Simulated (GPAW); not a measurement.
# TiPd (Pm-3m) in GPAW: a series of runs, part 2 of 3

GPAW 26.7.0.

## Step 4: Relaxation of cell and atoms, PBEsol+D3(BJ)

run.py reads:

```python
from ase import Atoms
from ase.calculators.mixing import SumCalculator
from ase.filters import FrechetCellFilter
from ase.io import write
from ase.optimize import BFGS
from dftd3.ase import DFTD3
from gpaw import GPAW, PW, setup_paths

setup_paths.insert(0, '.')

atoms = Atoms(['Pd', 'Ti'],
              cell=[[3.18, 0.0, 0.0],
                    [0.0, 3.18, 0.0],
                    [0.0, 0.0, 3.18]],
              scaled_positions=[[0.0, 0.0, 0.0],
                                [0.5, 0.5, 0.5]],
              pbc=True)

calc = GPAW(mode=PW(600),
            xc='PBEsol',
            kpts={'size': (8, 8, 8), 'gamma': True},
            occupations={'name': 'fermi-dirac', 'width': 0.05},
            nbands=27,
            convergence={'density': 1e-05, 'forces': 0.0001},
            maxiter=150,
            txt='gpaw.txt')
atoms.calc = SumCalculator([calc, DFTD3(method='pbesol', damping='d3bj')])
opt = BFGS(FrechetCellFilter(atoms), trajectory='relax.traj', logfile='-')
done = opt.run(fmax=0.02, steps=60)
calc.write('gs.gpw')
write('result.traj', atoms)
print('Converged:', done)
print('Cell:', atoms.cell.cellpar().round(4))
print('Volume:', round(atoms.get_volume(), 4))
print(atoms.get_scaled_positions().round(5))
```

Potentials or basis: PAW data sets generated in the run's folder for this functional, pw.

Launch:

```console
$ gpaw-setup -f PBEsol Pd Ti
$ OMP_NUM_THREADS=1 python run.py
```

gpaw.txt:

```text
__  _  _
 | _ |_)|_||  |
 |__||  | ||/\| - 26.7.0

Input parameters:
  mode=PW(ecut=600.0),
  convergence={'density': 1e-05, 'forces': 0.0001},
  kpts=MonkhorstPack(size=(8, 8, 8), gamma=True),
  maxiter=150,
  nbands=27,
  occupations=Occupations(name='fermi-dirac', width=0.05),
  xc=XC(name='PBEsol')

Diagonalizing LCAO Hamiltonian
Converting LCAO to pw mode
   .-------.
  /|       |
 * |       |
 | |  Ti   |
 | .-------.
 |/       /
 Pd------*

Atoms  # Å, Bohr magnetons
|   | symbol |        x |        y |        z |    initial magnetic moments |
|---|--------|----------|----------|----------|-----------------------------|
| 0 |     Pd | 0.000000 | 0.000000 | 0.000000 | ( 0.0000,  0.0000,  0.0000) |
| 1 |     Ti | 1.590000 | 1.590000 | 1.590000 | ( 0.0000,  0.0000,  0.0000) |

Unit cell  # Å
| periodic |        x |        y |        z |  lengths |    angles |
|----------|----------|----------|----------|----------|-----------|
|      yes | 3.180000 | 0.000000 | 0.000000 | 3.180000 | 90.000000 |
|      yes | 0.000000 | 3.180000 | 0.000000 | 3.180000 | 90.000000 |
|      yes | 0.000000 | 0.000000 | 3.180000 | 3.180000 | 90.000000 |

Number of symmetries: 48
Symmetry operations  # r_c * U_cc + t_c -> r_c
|    | kind |            matrix            |
|----|------|------------------------------|
|  0 |  E   |  1, 0, 0,  0, 1, 0,  0, 0, 1 |
|  1 |  σ   |  1, 0, 0,  0, 1, 0,  0, 0,-1 |
|  2 |  σ   |  1, 0, 0,  0, 0, 1,  0, 1, 0 |
|  3 |  C4  |  1, 0, 0,  0, 0, 1,  0,-1, 0 |
[... 798 lines left out ...]
Stress tensor  # eV/Ang^3
|         x |         y |         z |
|-----------|-----------|-----------|
| -0.052849 | -0.000000 | -0.000000 |
| -0.000000 | -0.052849 | -0.000000 |
| -0.000000 | -0.000000 | -0.052849 |

Forces  # eV/Ang
|       x |        y |        z |
|---------|----------|----------|
| 0.00000 | -0.00000 |  0.00000 |  # Pd   0
| 0.00000 |  0.00000 | -0.00000 |  # Ti   1

Interpolating wave functions to new cell

            Ti

       Pd

Atoms  # Å, Bohr magnetons
|   | symbol |        x |         y |        z |    initial magnetic moments |
|---|--------|----------|-----------|----------|-----------------------------|
| 0 |     Pd | 0.000000 | -0.000000 | 0.000000 | ( 0.0000,  0.0000,  0.0000) |
| 1 |     Ti | 1.547239 |  1.547239 | 1.547239 | ( 0.0000,  0.0000,  0.0000) |

Unit cell  # Å
| periodic |        x |         y |         z |  lengths |    angles |
|----------|----------|-----------|-----------|----------|-----------|
|      yes | 3.094478 |  0.000000 | -0.000000 | 3.094478 | 90.000000 |
|      yes | 0.000000 |  3.094478 | -0.000000 | 3.094478 | 90.000000 |
|      yes | 0.000000 | -0.000000 |  3.094478 | 3.094478 | 90.000000 |

Number of symmetries: 48
Symmetry operations  # r_c * U_cc + t_c -> r_c
|    | kind |            matrix            |
|----|------|------------------------------|
|  0 |  E   |  1, 0, 0,  0, 1, 0,  0, 0, 1 |
|  1 |  σ   |  1, 0, 0,  0, 1, 0,  0, 0,-1 |
|  2 |  σ   |  1, 0, 0,  0, 0, 1,  0, 1, 0 |
|  3 |  C4  |  1, 0, 0,  0, 0, 1,  0,-1, 0 |
|  4 |  C4  |  1, 0, 0,  0, 0,-1,  0, 1, 0 |
|  5 |  σ   |  1, 0, 0,  0, 0,-1,  0,-1, 0 |
|  6 |  σ   |  1, 0, 0,  0,-1, 0,  0, 0, 1 |
|  7 |  C2  |  1, 0, 0,  0,-1, 0,  0, 0,-1 |
|  8 |  σ   |  0, 1, 0,  1, 0, 0,  0, 0, 1 |
[... 230 lines left out ...]
No gap
No difference between direct/indirect transitions

Stress tensor  # eV/Ang^3
|         x |         y |         z |
|-----------|-----------|-----------|
| -0.044296 |  0.000000 | -0.000000 |
|  0.000000 | -0.044296 | -0.000000 |
| -0.000000 | -0.000000 | -0.044296 |

Forces  # eV/Ang
|        x |        y |        z |
|----------|----------|----------|
|  0.00000 |  0.00000 |  0.00000 |  # Pd   0
| -0.00000 | -0.00000 | -0.00000 |  # Ti   1

# Writing to gs.gpw (mode='')
```

stdout:

```text
Step          Energy          fmax
BFGS:    0      -13.898997        1.297460
BFGS:    1      -13.957425        0.889600
BFGS:    2      -14.000298        0.109719
BFGS:    3      -14.001658        0.007573
Converged: True
Cell: [ 3.0945  3.0945  3.0945 90.     90.     90.    ]
Volume: 29.6321
[[0.  0.  0. ]
 [0.5 0.5 0.5]]
```

It took 2.3 min on 1 thread of Arm Neoverse N1, shared host; peak memory 0.23 GiB.

Results:

- Free energy: -14.0159 eV
- Relaxed volume: 14.82 Å³/atom
- Relaxed cell: a = 3.094 Å, b = 3.094 Å, c = 3.094 Å, α = 90.00°, β = 90.00°, γ = 90.00°
- Space group after relaxing (to 0.05 Å): Pm-3m (No. 221)
- Energy gained by relaxing: 51.3 meV/atom
- Ionic steps: 4
- Pressure after relaxing: -0.1 GPa
- Band gap on the k mesh: none (metal or under the smearing width)
- Dispersion energy per atom: -0.659 eV

The path:
```
step  energy change (eV)  largest force (eV/Å)  pressure (GPa)  volume (Å³)
   1              0.0000                0.0000          -12.93        32.16
   2             -0.0584                0.0000           -9.11        31.28
   3             -0.1013                0.0000            1.19        29.44
   4             -0.1027                0.0000           -0.08        29.63
```

Final structure:
```xyz
2
Lattice="3.0945 0.0000 0.0000 0.0000 3.0945 0.0000 0.0000 0.0000 3.0945" Properties=species:S:1:pos:R:3 pbc="T T T"
Pd    0.0000    0.0000    0.0000
Ti    1.5472    1.5472    1.5472
```

Levels at points of the mesh, in eV from the Fermi level:
```csv
k point,band 12,band 13,band 14,band 15,band 16,band 17
"(0.00, 0.00, 0.00)",-3.25,-3.25,0.52,0.52,2.41,2.41
"(0.50, 0.00, 0.00)",-3.57,-2.81,-1.01,-0.48,0.39,0.39
"(0.50, 0.50, 0.00)",-2.04,-0.73,0.50,0.50,1.00,2.47
"(0.50, 0.50, 0.50)",-1.99,-1.88,-1.88,-1.88,2.62,2.62
```

Caveat: the real-space grid changes only in steps as the cell moves; pairwise dispersion overbinds metals, which lowers pressure and volume.

## Step 5: Relaxation of cell and atoms, PBEsol+D3(BJ)+ATM

Changes to run.py since step 4:

```diff
@@ -26,3 +26,3 @@
             txt='gpaw.txt')
-atoms.calc = SumCalculator([calc, DFTD3(method='pbesol', damping='d3bj')])
+atoms.calc = SumCalculator([calc, DFTD3(damping='d3bj', params_tweaks=dict(method='pbesol', atm=True))])
 opt = BFGS(FrechetCellFilter(atoms), trajectory='relax.traj', logfile='-')
```

Potentials or basis: PAW data sets generated in the run's folder for this functional, pw.

Launch:

```console
$ gpaw-setup -f PBEsol Pd Ti
$ OMP_NUM_THREADS=1 python run.py
```

gpaw.txt:

```text
__  _  _
 | _ |_)|_||  |
 |__||  | ||/\| - 26.7.0

Input parameters:
  mode=PW(ecut=600.0),
  convergence={'density': 1e-05, 'forces': 0.0001},
  kpts=MonkhorstPack(size=(8, 8, 8), gamma=True),
  maxiter=150,
  nbands=27,
  occupations=Occupations(name='fermi-dirac', width=0.05),
  xc=XC(name='PBEsol')

Diagonalizing LCAO Hamiltonian
Converting LCAO to pw mode
   .-------.
  /|       |
 * |       |
 | |  Ti   |
 | .-------.
 |/       /
 Pd------*

Atoms  # Å, Bohr magnetons
|   | symbol |        x |        y |        z |    initial magnetic moments |
|---|--------|----------|----------|----------|-----------------------------|
| 0 |     Pd | 0.000000 | 0.000000 | 0.000000 | ( 0.0000,  0.0000,  0.0000) |
| 1 |     Ti | 1.590000 | 1.590000 | 1.590000 | ( 0.0000,  0.0000,  0.0000) |

Unit cell  # Å
| periodic |        x |        y |        z |  lengths |    angles |
|----------|----------|----------|----------|----------|-----------|
|      yes | 3.180000 | 0.000000 | 0.000000 | 3.180000 | 90.000000 |
|      yes | 0.000000 | 3.180000 | 0.000000 | 3.180000 | 90.000000 |
|      yes | 0.000000 | 0.000000 | 3.180000 | 3.180000 | 90.000000 |
[... 250 lines left out ...]
Stress tensor  # eV/Ang^3
|        x |        y |        z |
|----------|----------|----------|
| 0.042482 | 0.000000 | 0.000000 |
| 0.000000 | 0.042482 | 0.000000 |
| 0.000000 | 0.000000 | 0.042482 |

Forces  # eV/Ang
|       x |       y |       z |
|---------|---------|---------|
| 0.00000 | 0.00000 | 0.00000 |  # Pd   0
| 0.00000 | 0.00000 | 0.00000 |  # Ti   1

Interpolating wave functions to new cell

            Ti

       Pd

Atoms  # Å, Bohr magnetons
|   | symbol |         x |         y |         z |    initial magnetic moments |
|---|--------|-----------|-----------|-----------|-----------------------------|
| 0 |     Pd | -0.000000 | -0.000000 | -0.000000 | ( 0.0000,  0.0000,  0.0000) |
| 1 |     Ti |  1.577079 |  1.577079 |  1.577079 | ( 0.0000,  0.0000,  0.0000) |

Unit cell  # Å
| periodic |         x |         y |         z |  lengths |    angles |
|----------|-----------|-----------|-----------|----------|-----------|
|      yes |  3.154158 | -0.000000 | -0.000000 | 3.154158 | 90.000000 |
|      yes | -0.000000 |  3.154158 |  0.000000 | 3.154158 | 90.000000 |
|      yes | -0.000000 |  0.000000 |  3.154158 | 3.154158 | 90.000000 |

Number of symmetries: 48
Symmetry operations  # r_c * U_cc + t_c -> r_c
|    | kind |            matrix            |
|----|------|------------------------------|
|  0 |  E   |  1, 0, 0,  0, 1, 0,  0, 0, 1 |
|  1 |  σ   |  1, 0, 0,  0, 1, 0,  0, 0,-1 |
|  2 |  σ   |  1, 0, 0,  0, 0, 1,  0, 1, 0 |
|  3 |  C4  |  1, 0, 0,  0, 0, 1,  0,-1, 0 |
|  4 |  C4  |  1, 0, 0,  0, 0,-1,  0, 1, 0 |
|  5 |  σ   |  1, 0, 0,  0, 0,-1,  0,-1, 0 |
|  6 |  σ   |  1, 0, 0,  0,-1, 0,  0, 0, 1 |
|  7 |  C2  |  1, 0, 0,  0,-1, 0,  0, 0,-1 |
|  8 |  σ   |  0, 1, 0,  1, 0, 0,  0, 0, 1 |
[... 509 lines left out ...]
No gap
No difference between direct/indirect transitions

Stress tensor  # eV/Ang^3
|         x |         y |         z |
|-----------|-----------|-----------|
| -0.037655 |  0.000000 | -0.000000 |
|  0.000000 | -0.037655 |  0.000000 |
| -0.000000 |  0.000000 | -0.037655 |

Forces  # eV/Ang
|       x |        y |        z |
|---------|----------|----------|
| 0.00000 | -0.00000 | -0.00000 |  # Pd   0
| 0.00000 |  0.00000 |  0.00000 |  # Ti   1

Interpolating wave functions to new cell

            Ti
[... 259 lines left out ...]
No gap
No difference between direct/indirect transitions

Stress tensor  # eV/Ang^3
|         x |         y |         z |
|-----------|-----------|-----------|
| -0.031619 | -0.000000 | -0.000000 |
| -0.000000 | -0.031619 |  0.000000 |
| -0.000000 |  0.000000 | -0.031619 |

Forces  # eV/Ang
|        x |       y |        z |
|----------|---------|----------|
|  0.00000 | 0.00000 | -0.00000 |  # Pd   0
| -0.00000 | 0.00000 | -0.00000 |  # Ti   1

# Writing to gs.gpw (mode='')
```

stdout:

```text
Step          Energy          fmax
BFGS:    0      -13.745789        1.142355
BFGS:    1      -13.790493        0.776746
BFGS:    2      -13.822605        0.081359
BFGS:    3      -13.823387        0.004819
Converged: True
Cell: [ 3.105  3.105  3.105 90.    90.    90.   ]
Volume: 29.9368
[[0.  0.  0. ]
 [0.5 0.5 0.5]]
```

It took 2.3 min on 1 thread of Arm Neoverse N1, shared host; peak memory 0.23 GiB.

Results:

| Quantity | Value |
| --- | --- |
| Free energy | -13.8376 eV |
| Relaxed volume | 14.97 Å³/atom |
| Relaxed cell | a = 3.105 Å, b = 3.105 Å, c = 3.105 Å, α = 90.00°, β = 90.00°, γ = 90.00° |
| Space group after relaxing (to 0.05 Å) | Pm-3m (No. 221) |
| Energy gained by relaxing | 38.8 meV/atom |
| Ionic steps | 4 |
| Pressure after relaxing | -0.1 GPa |
| Band gap on the k mesh | none (metal or under the smearing width) |
| Dispersion energy per atom | -0.563 eV |

Step by step:
```
step  energy change (eV)  largest force (eV/Å)  pressure (GPa)  volume (Å³)
   1              0.0000                0.0000          -11.38        32.16
   2             -0.0447                0.0000           -7.93        31.38
   3             -0.0768                0.0000            0.88        29.79
   4             -0.0776                0.0000           -0.05        29.94
```

Final structure:
```
Pd Ti
1.0
     3.10505    0.00000    0.00000
     0.00000    3.10505    0.00000
     0.00000    0.00000    3.10505
Pd Ti
1 1
Direct
  0.00000 0.00000 0.00000
  0.50000 0.50000 0.50000
```

Levels at points of the mesh, in eV from the Fermi level:
```csv
k point,band 10,band 11,band 12,band 13,band 14,band 15,band 16,band 17,band 18,band 19
"(0.00, 0.00, 0.00)",-5.58,-3.21,-3.21,-3.21,0.51,0.51,2.38,2.38,2.38,8.41
"(0.50, 0.00, 0.00)",-3.66,-3.53,-3.53,-2.77,-0.98,-0.49,0.39,0.39,1.68,3.19
"(0.50, 0.50, 0.00)",-4.25,-4.25,-2.02,-0.72,0.49,0.49,0.99,2.43,2.43,2.51
"(0.50, 0.50, 0.50)",-4.65,-1.97,-1.97,-1.85,-1.85,-1.85,2.58,2.58,7.30,8.73
```

Caveat: the real-space grid changes only in steps as the cell moves; pairwise dispersion overbinds metals, which lowers pressure and volume.

[end of part 2 of 3]
